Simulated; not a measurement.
# SiC: a line through a two-coordinate scan

Aim: follow the energy of SiC (F-43m, No. 216; 2 atoms in the cell) along one coordinate, strain +e along z and -e/2 along x and y, with the other held at strain +e along x and -e along y = −3.50 %.

The COD entry's cell or inner coordinates are ideal or old and differ from later refinements, so a difference from it is no clean test against experiment.

Computed with an electronic-structure code (DFT PBE, scalar-relativistic, plane waves, PAW, unless a step's input says otherwise).

2 further runs of the same task are left out: 2 set aside as unsound or not needed.

### 1 The structure to begin with

The structure is cubic, space group F-43m (No. 216). Conventional cell: a = 4.380 Å, b = 4.380 Å, c = 4.380 Å, α = 90.00°, β = 90.00°, γ = 90.00°. Si (site symmetry -43m) has 4 C at 1.90 Å as nearest neighbours. C (site symmetry -43m) has 4 Si at 1.90 Å as nearest neighbours.

Structure file:

```cif
data_structure
_symmetry_space_group_name_H-M 'F-43m'
_symmetry_Int_Tables_number 216
_cell_length_a 4.3797
_cell_length_b 4.3797
_cell_length_c 4.3797
_cell_angle_alpha 90.000
_cell_angle_beta 90.000
_cell_angle_gamma 90.000
_cell_volume 84.01
loop_
_atom_site_label
_atom_site_type_symbol
_atom_site_symmetry_multiplicity
_atom_site_Wyckoff_symbol
_atom_site_fract_x
_atom_site_fract_y
_atom_site_fract_z
_atom_site_occupancy
Si1 Si 4 a 0.00000 0.00000 0.00000 1
C1 C 4 c 0.25000 0.25000 0.25000 1
```

This cell was relaxed beforehand with the same method: volume 10.50 Å³/atom, gap on the mesh 1.37 eV.

### 2 Plan of the line

The energy is mapped over two homogeneous strains; x, y and z are the crystal's own axes (z along the conventional c), which in the input's Cartesian frame point along (1.00, 0.00, 0.00), (0.00, 0.00, -1.00), (0.00, 1.00, 0.00).

- strain +e along x and -e along y: 9 values from −7.00 to 7.00 %
- strain +e along z and -e/2 along x and y: 9 values from −4 to 4 %

Nothing else is relaxed (symmetry fixes all fractional coordinates). Energies count from the relaxed crystal. Points are written as (first, second).

### 3 The run at (−3.50 %, −4 %)

Contents of input.yaml:

```yaml
crystal:
  lattice:
    - [0.0, 2.1022340578, 2.3102676364]
    - [2.1569797363, 0.0, 2.3102676364]
    - [2.1569797363, 2.1022340578, 0.0]
  atoms:
    - { symbol: Si, position: [0.0, 0.0, 0.0] }
    - { symbol: C, position: [0.75, 0.75, 0.75] }
basis:
  ecutwfc: 520.0
kpoints:
  mp_grid: { grid: [10, 10, 10] }
hamiltonian:
  xc: pbe
  pseudopotentials: { kind: paw, paw: { folder: soft_1 } }
scf:
  occupations: { method: gaussian, width: 0.05 }
output:
  forces: true
  stress: true
  eigenvalues: true
```

Command:

```bash
dft run input.yaml --threads 1 --pin off --max-ram 2048MiB --backend cpu --events-out ev --progress --plain --runs-dir out
```

What it wrote, shortened:

```text
Warning: RAYON_NUM_THREADS=1 ignored (pool sized by the plan → 1); use --threads N
[...]
Pseudopotentials: kind: paw
Pseudopotential: Si, paw, valence charge 4, recommended cutoff 420 eV (normal), <dir>
Pseudopotential: C, paw, valence charge 4, recommended cutoff 420 eV (normal), <dir>
Functional definition: PBE
[...]
Crystal: 2 atoms, lattice volume = 20.952 Å³
Basis set: ecut = 520 eV, 567 PW (Γ), exchange–correlation on 48×48×48 points (8 copies of the dense FFT grid, shifted against one another)
Bands: 8, of which v1, the nominal top of the filled ones, is band 4 counted from 1 (3 counted from 0)
Symmetry: 4 space group operations
Space group: F222 (ITA 22), of the structure as read, at distance tolerance 2.8e-5 Å
k-points: 171 of 1000 (time reversal used)
[...]
SCF iter   1: F=—  HF=-888.535597 eV  |F-HF|=—  |Δ(HF+E_count)|=         —  Δρ=1.35e-1  dr2=4.76e0  ethr=3.10e-3  ⟨swp⟩=6.2  Hψ=11670  notcnv=0
[...]
SCF iter   7: F=-887.078036 eV  HF=-887.078036 eV  |F-HF|=1.90e-9  |Δ(HF+E_count)|=   9.78e-8  Δρ=8.38e-6  dr2=7.14e-9  ethr=1.25e-9  ⟨swp⟩=5.2  Hψ=6793  notcnv=0
[...]
SCF converged after 7 iterations
Free energy (F): -887.078036 eV
[...]
E sigma→0 (E₀):  -887.078036 eV
Fermi energy:    10.010481 eV
[...]
--- Forces (eV/Å), atoms counted from 1 ---
  atom   1  Si     0.00000000    -0.00000000    -0.00000000
  atom   2  C     -0.00000000     0.00000000     0.00000000
[...]
--- Stress (GPa, compression-positive) ---
        5.934719      -0.000000       0.000000
       -0.000000      10.363642      -0.000000
        0.000000      -0.000000     -16.133911
  P = ⅓ Tr σ = 0.0548 GPa (0.548 kbar)
--- Band table (eV; the first three rows and the last of 171) ---
  k-point 0: bands = ["-5.9739", "8.9354", "9.4967", "9.6270", "15.3292", "16.4767", "16.5621", "16.6974"]
[...]
```

It took 8.1 s on 1 thread of Arm Neoverse N1, shared host; peak memory 0.32 GiB.

Energy on the map's scale: 43 meV/atom.

### 4 Grid point (−3.50 %, −3 %)

Changes to input.yaml since step 3:

```diff
@@ -2,5 +2,5 @@
   lattice:
-    - [0.0, 2.1022340578, 2.3102676364]
-    - [2.1569797363, 0.0, 2.3102676364]
-    - [2.1569797363, 2.1022340578, 0.0]
+    - [0.0, 2.1241323292, 2.2993185007]
+    - [2.1460306006, 0.0, 2.2993185007]
+    - [2.1460306006, 2.1241323292, 0.0]
   atoms:
```

Command:

```bash
dft run input.yaml --threads 1 --pin off --max-ram 2048MiB --backend cpu --events-out ev --progress --plain --runs-dir out
```

What it wrote, shortened:

```text
[...]
SCF converged after 7 iterations
Free energy (F): -887.096127 eV
[...]
E sigma→0 (E₀):  -887.096127 eV
Fermi energy:    10.010764 eV
[...]
--- Forces (eV/Å), atoms counted from 1 ---
  atom   1  Si     0.00000000    -0.00000000    -0.00000000
  atom   2  C     -0.00000000     0.00000000     0.00000000
[...]
--- Stress (GPa, compression-positive) ---
        6.445661      -0.000000       0.000000
       -0.000000       8.286247      -0.000000
        0.000000      -0.000000     -14.589294
  P = ⅓ Tr σ = 0.0475 GPa (0.475 kbar)
--- Band table (eV; the first three rows and the last of 171) ---
  k-point 0: bands = ["-5.9788", "8.9628", "9.5024", "9.5559", "15.3280", "16.4891", "16.5227", "16.6707"]
[...]
```

Run time: 8.5 s. Hardware: 1 thread of Arm Neoverse N1, shared host; peak memory 0.32 GiB.

That is 34 meV/atom from the zero.

### 5 Point (−3.50 %, −2 %)

Changes to input.yaml since step 4:

```diff
@@ -2,5 +2,5 @@
   lattice:
-    - [0.0, 2.1241323292, 2.2993185007]
-    - [2.1460306006, 0.0, 2.2993185007]
-    - [2.1460306006, 2.1241323292, 0.0]
+    - [0.0, 2.1460306006, 2.288369365]
+    - [2.1350814649, 0.0, 2.288369365]
+    - [2.1350814649, 2.1460306006, 0.0]
   atoms:
```

Command:

```bash
dft run input.yaml --threads 1 --pin off --max-ram 2048MiB --backend cpu --events-out ev --progress --plain --runs-dir out
```

What it wrote, shortened:

```text
[...]
SCF converged after 7 iterations
Free energy (F): -887.109888 eV
[...]
E sigma→0 (E₀):  -887.109888 eV
Fermi energy:    10.005592 eV
[...]
--- Forces (eV/Å), atoms counted from 1 ---
  atom   1  Si     0.00000000     0.00000000     0.00000000
  atom   2  C      0.00000000     0.00000000     0.00000000
[...]
--- Stress (GPa, compression-positive) ---
        7.023051       0.000000       0.000000
        0.000000       6.067389       0.000000
        0.000000       0.000000     -12.983238
  P = ⅓ Tr σ = 0.0357 GPa (0.357 kbar)
--- Band table (eV; the first three rows and the last of 171) ---
  k-point 0: bands = ["-5.9822", "8.9951", "9.4859", "9.5133", "15.3291", "16.4898", "16.5063", "16.6500"]
[...]
```

It took 8.5 s on 1 thread of Arm Neoverse N1, shared host; peak memory 0.32 GiB.

On the map this point reads 27 meV/atom.

### 6 Grid point (−3.50 %, −1 %)

Changes to input.yaml since step 5:

```diff
@@ -2,5 +2,5 @@
   lattice:
-    - [0.0, 2.1460306006, 2.288369365]
-    - [2.1350814649, 0.0, 2.288369365]
-    - [2.1350814649, 2.1460306006, 0.0]
+    - [0.0, 2.1679288721, 2.2774202292]
+    - [2.1241323292, 0.0, 2.2774202292]
+    - [2.1241323292, 2.1679288721, 0.0]
   atoms:
```

Command:

```bash
dft run input.yaml --threads 1 --pin off --max-ram 2048MiB --backend cpu --events-out ev --progress --plain --runs-dir out
```

What it wrote, shortened:

```text
[...]
SCF converged after 7 iterations
Free energy (F): -887.119089 eV
[...]
E sigma→0 (E₀):  -887.119089 eV
Fermi energy:    9.987288 eV
[...]
--- Forces (eV/Å), atoms counted from 1 ---
  atom   1  Si     0.00000000     0.00000000     0.00000000
  atom   2  C      0.00000000     0.00000000     0.00000000
[...]
--- Stress (GPa, compression-positive) ---
        7.671289       0.000000       0.000000
        0.000000       3.704157       0.000000
        0.000000       0.000000     -11.312252
  P = ⅓ Tr σ = 0.0211 GPa (0.211 kbar)
--- Band table (eV; the first three rows and the last of 171) ---
  k-point 0: bands = ["-5.9842", "9.0323", "9.4170", "9.5295", "15.3320", "16.4634", "16.5280", "16.6353"]
[...]
```

Run time: 8.1 s. Hardware: 1 thread of Arm Neoverse N1, shared host; peak memory 0.32 GiB.

That is 23 meV/atom from the zero.

### 7 The run at (−3.50 %, 0 %)

Changes to input.yaml since step 6:

```diff
@@ -2,5 +2,5 @@
   lattice:
-    - [0.0, 2.1679288721, 2.2774202292]
-    - [2.1241323292, 0.0, 2.2774202292]
-    - [2.1241323292, 2.1679288721, 0.0]
+    - [0.0, 2.1898271435, 2.2664710935]
+    - [2.1131831935, 0.0, 2.2664710935]
+    - [2.1131831935, 2.1898271435, 0.0]
   atoms:
```

Command:

```bash
dft run input.yaml --threads 1 --pin off --max-ram 2048MiB --backend cpu --events-out ev --progress --plain --runs-dir out
```

What it wrote, shortened:

```text
[...]
SCF converged after 7 iterations
Free energy (F): -887.123492 eV
[...]
E sigma→0 (E₀):  -887.123492 eV
Fermi energy:    9.974549 eV
[...]
--- Forces (eV/Å), atoms counted from 1 ---
  atom   1  Si     0.00000000     0.00000000     0.00000000
  atom   2  C      0.00000000     0.00000000     0.00000000
[...]
--- Stress (GPa, compression-positive) ---
        8.394216       0.000000       0.000000
        0.000000       1.194633       0.000000
        0.000000       0.000000      -9.573146
  P = ⅓ Tr σ = 0.0052 GPa (0.052 kbar)
--- Band table (eV; the first three rows and the last of 171) ---
  k-point 0: bands = ["-5.9848", "9.0745", "9.3489", "9.5509", "15.3365", "16.4433", "16.5538", "16.6263"]
[...]
```

Run time: 8.2 s. Hardware: 1 thread of Arm Neoverse N1, shared host; peak memory 0.32 GiB.

That is 21 meV/atom from the zero.

### 8 The run at (−3.50 %, 1 %)

Changes to input.yaml since step 7:

```diff
@@ -2,5 +2,5 @@
   lattice:
-    - [0.0, 2.1898271435, 2.2664710935]
-    - [2.1131831935, 0.0, 2.2664710935]
-    - [2.1131831935, 2.1898271435, 0.0]
+    - [0.0, 2.2117254149, 2.2555219578]
+    - [2.1022340578, 0.0, 2.2555219578]
+    - [2.1022340578, 2.2117254149, 0.0]
   atoms:
```

Command:

```bash
dft run input.yaml --threads 1 --pin off --max-ram 2048MiB --backend cpu --events-out ev --progress --plain --runs-dir out
```

What it wrote, shortened:

```text
Warning: RAYON_NUM_THREADS=1 ignored (pool sized by the plan → 1); use --threads N
[...]
[... 4 set-up lines as earlier in the session ...]
[...]
Crystal: 2 atoms, lattice volume = 20.974 Å³
Basis set: ecut = 520 eV, 559 PW (Γ), exchange–correlation on 48×48×48 points (8 copies of the dense FFT grid, shifted against one another)
Bands: 8, of which v1, the nominal top of the filled ones, is band 4 counted from 1 (3 counted from 0)
[... 2 set-up lines as earlier in the session ...]
k-points: 171 of 1000 (time reversal used)
[...]
SCF iter   1: F=—  HF=-888.579349 eV  |F-HF|=—  |Δ(HF+E_count)|=         —  Δρ=1.35e-1  dr2=4.75e0  ethr=3.10e-3  ⟨swp⟩=6.2  Hψ=11659  notcnv=0
[...]
SCF iter   7: F=-887.122858 eV  HF=-887.122858 eV  |F-HF|=2.00e-9  |Δ(HF+E_count)|=   9.90e-8  Δρ=8.43e-6  dr2=7.17e-9  ethr=1.25e-9  ⟨swp⟩=5.1  Hψ=6705  notcnv=0
[...]
SCF converged after 7 iterations
Free energy (F): -887.122858 eV
[...]
E sigma→0 (E₀):  -887.122858 eV
Fermi energy:    9.967278 eV
[...]
--- Forces (eV/Å), atoms counted from 1 ---
  atom   1  Si     0.00000000     0.00000000     0.00000000
  atom   2  C      0.00000000    -0.00000000    -0.00000000
[...]
--- Stress (GPa, compression-positive) ---
        9.195553      -0.000000      -0.000000
       -0.000000      -1.462066      -0.000000
       -0.000000      -0.000000      -7.762760
  P = ⅓ Tr σ = -0.0098 GPa (-0.098 kbar)
--- Band table (eV; the first three rows and the last of 171) ---
  k-point 0: bands = ["-5.9840", "9.1216", "9.2815", "9.5777", "15.3418", "16.4294", "16.5833", "16.6231"]
[...]
```

Run time: 8.1 s. Hardware: 1 thread of Arm Neoverse N1, shared host; peak memory 0.32 GiB.

On the map this point reads 21 meV/atom.

### 9 The run at (−3.50 %, 2 %)

Changes to input.yaml since step 8:

```diff
@@ -2,5 +2,5 @@
   lattice:
-    - [0.0, 2.2117254149, 2.2555219578]
-    - [2.1022340578, 0.0, 2.2555219578]
-    - [2.1022340578, 2.2117254149, 0.0]
+    - [0.0, 2.2336236864, 2.2445728221]
+    - [2.091284922, 0.0, 2.2445728221]
+    - [2.091284922, 2.2336236864, 0.0]
   atoms:
```

Command:

```bash
dft run input.yaml --threads 1 --pin off --max-ram 2048MiB --backend cpu --events-out ev --progress --plain --runs-dir out
```

What it wrote, shortened:

```text
Warning: RAYON_NUM_THREADS=1 ignored (pool sized by the plan → 1); use --threads N
[...]
[... 4 set-up lines as earlier in the session ...]
[...]
Crystal: 2 atoms, lattice volume = 20.969 Å³
Basis set: ecut = 520 eV, 567 PW (Γ), exchange–correlation on 48×48×48 points (8 copies of the dense FFT grid, shifted against one another)
Bands: 8, of which v1, the nominal top of the filled ones, is band 4 counted from 1 (3 counted from 0)
[... 2 set-up lines as earlier in the session ...]
k-points: 171 of 1000 (time reversal used)
[...]
SCF iter   1: F=—  HF=-888.573190 eV  |F-HF|=—  |Δ(HF+E_count)|=         —  Δρ=1.35e-1  dr2=4.75e0  ethr=3.10e-3  ⟨swp⟩=6.2  Hψ=11642  notcnv=0
[...]
SCF iter   7: F=-887.116948 eV  HF=-887.116948 eV  |F-HF|=2.48e-9  |Δ(HF+E_count)|=   1.04e-7  Δρ=8.99e-6  dr2=8.17e-9  ethr=1.25e-9  ⟨swp⟩=5.1  Hψ=6719  notcnv=0
[...]
SCF converged after 7 iterations
Free energy (F): -887.116948 eV
[...]
E sigma→0 (E₀):  -887.116948 eV
Fermi energy:    9.965399 eV
[...]
--- Forces (eV/Å), atoms counted from 1 ---
  atom   1  Si     0.00000000     0.00000000     0.00000000
  atom   2  C      0.00000000     0.00000000     0.00000000
[...]
--- Stress (GPa, compression-positive) ---
       10.078342       0.000000       0.000000
        0.000000      -4.265787       0.000000
        0.000000       0.000000      -5.878083
  P = ⅓ Tr σ = -0.0218 GPa (-0.218 kbar)
--- Band table (eV; the first three rows and the last of 171) ---
  k-point 0: bands = ["-5.9818", "9.1738", "9.2146", "9.6098", "15.3475", "16.4216", "16.6160", "16.6256"]
[...]
```

It took 8.1 s on 1 thread of Arm Neoverse N1, shared host; peak memory 0.32 GiB.

That is 24 meV/atom from the zero.

### 10 Point (−3.50 %, 3 %)

Changes to input.yaml since step 9:

```diff
@@ -2,5 +2,5 @@
   lattice:
-    - [0.0, 2.2336236864, 2.2445728221]
-    - [2.091284922, 0.0, 2.2445728221]
-    - [2.091284922, 2.2336236864, 0.0]
+    - [0.0, 2.2555219578, 2.2336236864]
+    - [2.0803357863, 0.0, 2.2336236864]
+    - [2.0803357863, 2.2555219578, 0.0]
   atoms:
```

Command:

```bash
dft run input.yaml --threads 1 --pin off --max-ram 2048MiB --backend cpu --events-out ev --progress --plain --runs-dir out
```

What it wrote, shortened:

```text
Warning: RAYON_NUM_THREADS=1 ignored (pool sized by the plan → 1); use --threads N
[...]
[... 4 set-up lines as earlier in the session ...]
[...]
Crystal: 2 atoms, lattice volume = 20.961 Å³
Basis set: ecut = 520 eV, 567 PW (Γ), exchange–correlation on 48×48×48 points (8 copies of the dense FFT grid, shifted against one another)
Bands: 8, of which v1, the nominal top of the filled ones, is band 4 counted from 1 (3 counted from 0)
[... 2 set-up lines as earlier in the session ...]
k-points: 171 of 1000 (time reversal used)
[...]
SCF iter   1: F=—  HF=-888.561595 eV  |F-HF|=—  |Δ(HF+E_count)|=         —  Δρ=1.35e-1  dr2=4.75e0  ethr=3.10e-3  ⟨swp⟩=6.3  Hψ=11661  notcnv=0
[...]
SCF iter   7: F=-887.105524 eV  HF=-887.105524 eV  |F-HF|=2.11e-9  |Δ(HF+E_count)|=   9.47e-8  Δρ=8.45e-6  dr2=7.26e-9  ethr=1.25e-9  ⟨swp⟩=5.1  Hψ=6792  notcnv=0
[...]
SCF converged after 7 iterations
Free energy (F): -887.105524 eV
[...]
E sigma→0 (E₀):  -887.105524 eV
Fermi energy:    9.968823 eV
[...]
--- Forces (eV/Å), atoms counted from 1 ---
  atom   1  Si     0.00000000     0.00000000     0.00000000
  atom   2  C      0.00000000     0.00000000     0.00000000
[...]
--- Stress (GPa, compression-positive) ---
       11.045145       0.000000       0.000000
        0.000000      -7.215818       0.000000
        0.000000       0.000000      -3.916623
  P = ⅓ Tr σ = -0.0291 GPa (-0.291 kbar)
--- Band table (eV; the first three rows and the last of 171) ---
  k-point 0: bands = ["-5.9782", "9.1479", "9.2311", "9.6472", "15.3527", "16.4199", "16.6336", "16.6517"]
[...]
```

Wall time 8.3 s (1 thread of Arm Neoverse N1, shared host); peak memory 0.32 GiB.

That is 30 meV/atom from the zero.

### 11 Point (−3.50 %, 4 %)

Changes to input.yaml since step 10:

```diff
@@ -2,5 +2,5 @@
   lattice:
-    - [0.0, 2.2555219578, 2.2336236864]
-    - [2.0803357863, 0.0, 2.2336236864]
-    - [2.0803357863, 2.2555219578, 0.0]
+    - [0.0, 2.2774202292, 2.2226745507]
+    - [2.0693866506, 0.0, 2.2226745507]
+    - [2.0693866506, 2.2774202292, 0.0]
   atoms:
```

Command:

```bash
dft run input.yaml --threads 1 --pin off --max-ram 2048MiB --backend cpu --events-out ev --progress --plain --runs-dir out
```

What it wrote, shortened:

```text
Warning: RAYON_NUM_THREADS=1 ignored (pool sized by the plan → 1); use --threads N
[...]
[... 4 set-up lines as earlier in the session ...]
[...]
Crystal: 2 atoms, lattice volume = 20.950 Å³
Basis set: ecut = 520 eV, 563 PW (Γ), exchange–correlation on 48×48×48 points (8 copies of the dense FFT grid, shifted against one another)
Bands: 8, of which v1, the nominal top of the filled ones, is band 4 counted from 1 (3 counted from 0)
[... 2 set-up lines as earlier in the session ...]
k-points: 171 of 1000 (time reversal used)
[...]
SCF iter   1: F=—  HF=-888.544370 eV  |F-HF|=—  |Δ(HF+E_count)|=         —  Δρ=1.35e-1  dr2=4.75e0  ethr=3.10e-3  ⟨swp⟩=6.3  Hψ=11641  notcnv=0
[...]
SCF iter   7: F=-887.088352 eV  HF=-887.088352 eV  |F-HF|=2.56e-9  |Δ(HF+E_count)|=   9.90e-8  Δρ=9.06e-6  dr2=8.41e-9  ethr=1.25e-9  ⟨swp⟩=5.1  Hψ=6776  notcnv=0
[...]
SCF converged after 7 iterations
Free energy (F): -887.088352 eV
[...]
E sigma→0 (E₀):  -887.088352 eV
Fermi energy:    9.977461 eV
[...]
--- Forces (eV/Å), atoms counted from 1 ---
  atom   1  Si     0.00000000     0.00000000     0.00000000
  atom   2  C      0.00000000     0.00000000     0.00000000
[...]
--- Stress (GPa, compression-positive) ---
       12.098312       0.000000       0.000000
        0.000000     -10.310624       0.000000
        0.000000       0.000000      -1.875714
  P = ⅓ Tr σ = -0.0293 GPa (-0.293 kbar)
--- Band table (eV; the first three rows and the last of 171) ---
  k-point 0: bands = ["-5.9733", "9.0815", "9.2933", "9.6900", "15.3565", "16.4242", "16.6473", "16.6898"]
[...]
```

Run time: 8.2 s. Hardware: 1 thread of Arm Neoverse N1, shared host; peak memory 0.32 GiB.

On the map this point reads 38 meV/atom.

### 12 Variant: symmetry.detect false

Changes to input.yaml since step 11:

```diff
@@ -8,2 +8,3 @@
     - { symbol: C, position: [0.75, 0.75, 0.75] }
+  symmetry: { detect: false }
 basis:
@@ -19,3 +20,3 @@
   forces: true
+  eigenvalues: true
   stress: true
-  eigenvalues: true
```

Command:

```bash
dft run input.yaml --threads 1 --pin off --max-ram 2048MiB --backend cpu --events-out ev --progress --plain --runs-dir out
```

What it wrote, shortened:

```text
Warning: RAYON_NUM_THREADS=1 ignored (pool sized by the plan → 1); use --threads N
[...]
[... 4 set-up lines as earlier in the session ...]
[...]
Crystal: 2 atoms, lattice volume = 20.950 Å³
Basis set: ecut = 520 eV, 563 PW (Γ), exchange–correlation on 48×48×48 points (8 copies of the dense FFT grid, shifted against one another)
Bands: 8, of which v1, the nominal top of the filled ones, is band 4 counted from 1 (3 counted from 0)
Symmetry: 1 space group operations
k-points: 504 of 1000 (time reversal used)
[...]
SCF iter   1: F=—  HF=-888.544373 eV  |F-HF|=—  |Δ(HF+E_count)|=         —  Δρ=1.35e-1  dr2=4.75e0  ethr=3.10e-3  ⟨swp⟩=6.3  Hψ=34378  notcnv=0
[...]
SCF iter   7: F=-887.088352 eV  HF=-887.088352 eV  |F-HF|=2.56e-9  |Δ(HF+E_count)|=   9.91e-8  Δρ=9.07e-6  dr2=8.41e-9  ethr=1.25e-9  ⟨swp⟩=5.1  Hψ=20017  notcnv=0
[...]
SCF converged after 7 iterations
Free energy (F): -887.088352 eV
[...]
E sigma→0 (E₀):  -887.088352 eV
Fermi energy:    9.977461 eV
[...]
--- Forces (eV/Å), atoms counted from 1 ---
  atom   1  Si    -0.00000001    -0.00000001    -0.00000000
  atom   2  C      0.00000003     0.00000002     0.00000002
[...]
--- Stress (GPa, compression-positive) ---
       12.098312      -0.000000      -0.000000
       -0.000000     -10.310624      -0.000000
       -0.000000      -0.000000      -1.875714
  P = ⅓ Tr σ = -0.0293 GPa (-0.293 kbar)
--- Band table (eV; the first three rows and the last of 504) ---
  k-point 0: bands = ["-5.9733", "9.0815", "9.2933", "9.6900", "15.3565", "16.4242", "16.6473", "16.6898"]
[...]
```

Run time: 23 s. Hardware: 1 thread of Arm Neoverse N1, shared host; peak memory 0.43 GiB.

| run | ending | energy change | pressure (GPa) | gap (eV) | force (eV/Å) | cycles | time |
| --- | --- | --- | --- | --- | --- | --- | --- |
| step 11 | converged | 0 | 0.0 | 0.57 | 0.00 | 7 | 8.2 s |
| variant | converged | 0.0 meV/atom | 0.0 | 0.57 | 0.00 | 7 | 23 s |

Energy and cycle count are those of the reference, so the change (use of symmetry) left the result and the number of cycles as they were. Cost: 23 s against 8.2 s.

### 13 What came out

| strain +e along z and -e/2 along x and y (%) | step | energy (meV/atom) | slope (meV/atom per %) | pressure (GPa) | band gap on the k-mesh (eV) |
| --- | --- | --- | --- | --- | --- |
| −4 | 3 | 43 | −10.1 | 0.055 | 0.77 |
| −3 | 4 | 34 | −8.0 | 0.048 | 0.91 |
| −2 | 5 | 27 | −5.8 | 0.036 | 0.98 |
| −1 | 6 | 23 | −3.4 | 0.021 | 0.92 |
| 0 | 7 | 21 | −1.0 | 0.005 | 0.85 |
| 1 | 8 | 21 | 1.6 | −0.010 | 0.78 |
| 2 | 9 | 24 | 4.3 | −0.022 | 0.71 |
| 3 | 10 | 30 | 7.1 | −0.029 | 0.64 |
| 4 | 11 | 38 | 10.1 | −0.029 | 0.57 |

Energies count from the relaxed crystal. Slopes come from the forces (and the stress, where the cell changes), not from differences of energies.

| run | outcome |
| --- | --- |
| step 12, run with symmetry.detect false (against step 11) | 0.0 meV/atom |

What this shows: The lowest point of the line is at 0 %, 21 meV/atom from the zero. Energies and slopes round the minimum, fitted together, put the minimum at 0.4 %, with a curvature of about 2.6 meV/atom per %². Divided by the reference volume, that is a stiffness of about 390 GPa for this pattern of strain. The highest point computed, at −4 %, lies 23 meV/atom above the lowest. This is one cut through a surface in two coordinates; the map's lowest point lies off it.

The gaps are Kohn-Sham values of a semilocal functional, not quasiparticle or optical gaps. Such gaps usually fall short of the measured ones.
